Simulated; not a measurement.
Band structure of ZrS

```
Zr S
1.0
     0.00000    2.62351    2.62351
     2.62351    0.00000    2.62351
     2.62351    2.62351    0.00000
Zr S
1 1
Direct
  0.00000 0.00000 0.00000
  0.50000 0.50000 0.50000
```

Atom numbers follow the list: Zr1, S2.

The conventional cell has a = 5.247 Å, b = 5.247 Å, c = 5.247 Å, α = 90.00°, β = 90.00°, γ = 90.00°. Zr (atom 1) has 6 S at 2.62 Å as nearest neighbours. S (atom 2) is surrounded by 6 Zr at 2.62 Å.

The cell is the one relaxed in the Materials Project (mp-1925), not relaxed further here; entries there can be hypothetical.

All numbers below come from DFT, PBE, all-electron LAPW, scalar-relativistic.

Settings: a Γ-centred 11×11×11 k mesh, Fermi–Dirac smearing of 0.05 eV, basis error target 0.5 meV/atom, no spin polarisation.

Points in fractions of the reciprocal vectors of this cell: Γ (0, 0, 0), X (0.5, 0, 0.5), U (0.625, 0.25, 0.625), K (0.375, 0.375, 0.75), L (0.5, 0.5, 0.5), W (0.5, 0.25, 0.75). The path joins them by straight lines in the order Γ–X–U–K–Γ–L–W–X; legs that retrace an earlier one aren't tabulated. Energies are in eV from the Fermi level.

Problem. Metal or insulator at this level of theory?

Solution. No gap opens: metallic or semimetallic.

Problem. Tabulate bands 18 to 24, counted from the lowest band of the run, along the path.

Solution. 
| k (1/Å) | point | band 18 | band 19 | band 20 | band 21 | band 22 | band 23 | band 24 |
| --- | --- | --- | --- | --- | --- | --- | --- | --- |
| 0.00 | Γ | -3.57 | -3.57 | -3.57 | -1.37 | -1.37 | -1.37 | -0.70 |
| 0.30 |  | -5.18 | -3.99 | -3.99 | -1.78 | -0.55 | -0.43 | -0.43 |
| 0.60 |  | -6.62 | -4.40 | -4.40 | -2.58 | -0.16 | 1.24 | 1.24 |
| 0.90 |  | -6.67 | -4.52 | -4.52 | -3.22 | 0.28 | 2.23 | 2.23 |
| 1.20 | X | -6.29 | -4.51 | -4.51 | -3.45 | 0.48 | 2.33 | 2.33 |
| 1.30 |  | -6.29 | -4.77 | -4.59 | -3.20 | 0.64 | 2.29 | 2.31 |
| 1.41 |  | -6.26 | -5.28 | -4.79 | -2.71 | 1.07 | 2.18 | 2.25 |
| 1.52 |  | -6.22 | -5.82 | -5.06 | -2.14 | 1.71 | 2.00 | 2.13 |
| 1.62 | U | -6.34 | -6.16 | -5.33 | -1.48 | 1.75 | 1.95 | 2.41 |
| 1.80 |  | -6.57 | -6.06 | -5.55 | -0.87 | 1.06 | 2.08 | 2.36 |
| 1.99 |  | -6.66 | -5.95 | -5.74 | 0.05 | 0.10 | 2.12 | 2.41 |
| 2.17 |  | -6.57 | -6.06 | -5.55 | -0.87 | 1.06 | 2.08 | 2.36 |
| 2.35 | K | -6.34 | -6.16 | -5.33 | -1.48 | 1.75 | 1.95 | 2.41 |
| 2.67 |  | -7.25 | -5.83 | -5.80 | 0.72 | 0.83 | 1.06 | 1.60 |
| 2.99 |  | -6.72 | -5.58 | -5.09 | -0.35 | -0.03 | 0.55 | 1.27 |
| 3.31 |  | -5.02 | -4.57 | -4.14 | -1.10 | -0.93 | -0.60 | -0.06 |
| 3.62 | Γ | -3.57 | -3.57 | -3.57 | -1.37 | -1.37 | -1.37 | -0.70 |
| 3.88 |  | -4.59 | -4.22 | -4.22 | -1.05 | -1.05 | -1.02 | 0.24 |
| 4.14 |  | -6.23 | -5.15 | -5.15 | -0.49 | -0.27 | -0.27 | 2.12 |
| 4.40 |  | -7.53 | -5.78 | -5.78 | 0.40 | 0.80 | 0.80 | 3.54 |
| 4.66 | L | -8.04 | -6.00 | -6.00 | 1.44 | 1.44 | 1.75 | 1.89 |
| 4.87 |  | -7.85 | -5.99 | -5.93 | 0.78 | 1.25 | 1.67 | 2.80 |
| 5.08 |  | -7.34 | -5.97 | -5.78 | 0.27 | 0.58 | 1.88 | 3.19 |
| 5.30 |  | -6.66 | -5.95 | -5.74 | 0.05 | 0.10 | 2.12 | 2.41 |
| 5.51 | W | -6.15 | -5.95 | -5.95 | 0.01 | 0.01 | 1.76 | 2.32 |
| 5.66 |  | -6.13 | -5.95 | -5.68 | -1.07 | 1.01 | 1.59 | 2.34 |
| 5.81 |  | -6.23 | -5.43 | -5.30 | -2.10 | 1.22 | 1.78 | 2.34 |
| 5.96 |  | -6.28 | -4.83 | -4.81 | -2.98 | 0.75 | 2.21 | 2.33 |
| 6.11 | X | -6.29 | -4.51 | -4.51 | -3.45 | 0.48 | 2.33 | 2.33 |

Cost: the run behind this (2 atoms in its input) took 19 s on one thread (processor not recorded). The program was a development build.
